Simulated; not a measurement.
# Ca3P2O8: a single-point run

Wanted: field gradients for Ca3P2O8.

Method: DFT, PBE, plane-wave PAW, default files, scalar-relativistic.

### 1 Starting point

It takes space group R-3m (No. 166, trigonal). Conventional cell: a = 5.252 Å, b = 5.252 Å, c = 18.690 Å, α = 90.00°, β = 90.00°, γ = 120.00°. Ca (site symmetry -3m) has 6 O at 2.44 Å as nearest neighbours. Around Ca (site symmetry 3m) lie 4 O at 2.25 to 2.51 Å. P (site symmetry 3m) has 4 O at 1.52 to 1.54 Å as nearest neighbours. O (site symmetry 3m) has 1 P at 1.52 Å as nearest neighbours. O (site symmetry m) has 1 P at 1.54 Å as nearest neighbours.

As a file:

```
CELL_PARAMETERS angstrom
2.62610 1.51618 6.23000
-2.62610 1.51618 6.23000
0.00000 -3.03236 6.23000
ATOMIC_POSITIONS crystal
Ca 0.00000 0.00000 0.00000
Ca 0.20359 0.20359 0.20359
Ca 0.79641 0.79641 0.79641
P 0.40508 0.40508 0.40508
P 0.59492 0.59492 0.59492
O 0.32372 0.32372 0.32372
O 0.67628 0.67628 0.67628
O 0.27321 0.27321 0.75208
O 0.75208 0.27321 0.27321
O 0.27321 0.75208 0.27321
O 0.24792 0.72679 0.72679
O 0.72679 0.72679 0.24792
O 0.72679 0.24792 0.72679
```

### 2 The calculation

The input, input.yaml:

```yaml
crystal:
  lattice:
    - [2.6261002975, 1.5161797137, 6.23]
    - [-2.6261002975, 1.5161797137, 6.23]
    - [0.0, -3.0323594274, 6.23]
  atoms:
    - { symbol: Ca, position: [0.0, 0.0, 0.0] }
    - { symbol: Ca, position: [0.20359, 0.20359, 0.20359] }
    - { symbol: Ca, position: [0.79641, 0.79641, 0.79641] }
    - { symbol: P, position: [0.40508, 0.40508, 0.40508] }
    - { symbol: P, position: [0.59492, 0.59492, 0.59492] }
    - { symbol: O, position: [0.32372, 0.32372, 0.32372] }
    - { symbol: O, position: [0.67628, 0.67628, 0.67628] }
    - { symbol: O, position: [0.27321, 0.27321, 0.75208] }
    - { symbol: O, position: [0.75208, 0.27321, 0.27321] }
    - { symbol: O, position: [0.27321, 0.75208, 0.27321] }
    - { symbol: O, position: [0.24792, 0.72679, 0.72679] }
    - { symbol: O, position: [0.72679, 0.72679, 0.24792] }
    - { symbol: O, position: [0.72679, 0.24792, 0.72679] }
kpoints:
  mp_grid: { grid: [5, 5, 5] }
scf:
  occupations: { method: fermi_dirac, width: 0.02 }
  max_iter: 80
hamiltonian:
  xc: pbe
  pseudopotentials: { kind: paw }
output:
  forces: true
  stress: true
  populations: true
  efg:
    quadrupole_moments_barn: { Ca: -0.0408, O: -0.02558 }
    contact_densities: true
magnetization:
  spin_polarized: true
  initial_magnetization: 15
```

Launch:

```console
dft run input.yaml --threads 1 --pin off --max-ram 2560MiB --backend cpu --events-out ev --progress --plain --runs-dir out
```

**Question.** How will this run end, and is anything wrong with its input?

The run converged and reported no error, with warnings (seeded moment not kept). Its log warns: «the starting moments were not kept: the SCF closed with an absolute magnetisation of 6.4e-6 μB, where they sum to 15 μB in size (13 sites) ...»

Look at the input: magnetization.spin_polarized is true; magnetization.initial_magnetization is 15. The risk: unrealistic starting moment. The run ends with a total moment of 0.00 μB. It still converged here, which does not make the setting sound.

To check: delete magnetization.spin_polarized and magnetization.initial_magnetization (the default then holds).

Of two timed runs behind this (inputs of 13 atoms), the shorter took 13 s of wall time and the longer 39 s, on one thread of Arm Neoverse V2. The hosts were shared with other jobs. The program was a development build.
